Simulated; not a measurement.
GdPd, one cell by several methods

```
CELL_PARAMETERS angstrom
1.86800 -5.27500 0.00000
1.86800 5.27500 0.00000
0.00000 0.00000 4.54800
ATOMIC_POSITIONS crystal
Gd 0.86000 0.14000 0.25000
Gd 0.14000 0.86000 0.75000
Pd 0.58500 0.41500 0.25000
Pd 0.41500 0.58500 0.75000
```

Atoms are numbered in the order listed.

The cell is COD entry 1522695, as deposited and not checked against the literature; nothing was relaxed.

Where the f shell is localised, expect the real compound to differ from this run without U.

Other magnetic orders may lie lower; this is the state that the run reached.

Spin–orbit coupling is left out, though it moves levels of the heavy atoms by tenths of an eV or more.

Levels of theory: DFT, PBE, PAW with the program's default frozen-core files, scalar-relativistic; DFT, PBE, all-electron LAPW, scalar-relativistic.

For PAW: a Γ-centred 9×9×7 k mesh, Fermi–Dirac smearing of 0.05 eV, cutoff 420 eV, spin-polarised from start moments Gd1 7, Gd2 7 μB. LAPW targets a basis error of 1 meV/atom. The runs share mesh, smearing and spin set-up. Plane-wave (PAW) pressures include the program's estimate of the Pulay term.

Stress and pressure are positive in compression.

Levels count from the Fermi level.

| quantity | PAW | LAPW |
| --- | --- | --- |
| pressure (GPa) | 3.11 | 3.10 |
| stress xx (GPa) | 2.99 | 2.99 |
| stress yy (GPa) | 3.37 | 3.36 |
| stress zz (GPa) | 2.96 | 2.96 |
| force on Gd1, y (eV/Å) | -0.141 | -0.142 |
| force on Pd3, y (eV/Å) | -0.042 | -0.040 |
| moment of the cell (μB) | 14.410 | 14.406 |
| highest filled spin-up level at E0 (eV) | -0.172 | -0.171 |
| lowest empty spin-up level at E0 (eV) | 0.829 | 0.830 |
| highest filled spin-up level at A0 (eV) | -0.172 | -0.171 |
| lowest empty spin-up level at A0 (eV) | 0.829 | 0.830 |
| highest filled spin-up level at Σ0 (eV) | -0.675 | -0.673 |
| lowest empty spin-up level at Σ0 (eV) | 0.444 | 0.445 |

Of two timed runs behind this (inputs of 4 atoms), the shorter needed 90 s of wall time and the longer 5.9 min, on one thread (processor not recorded). The program was a development build.
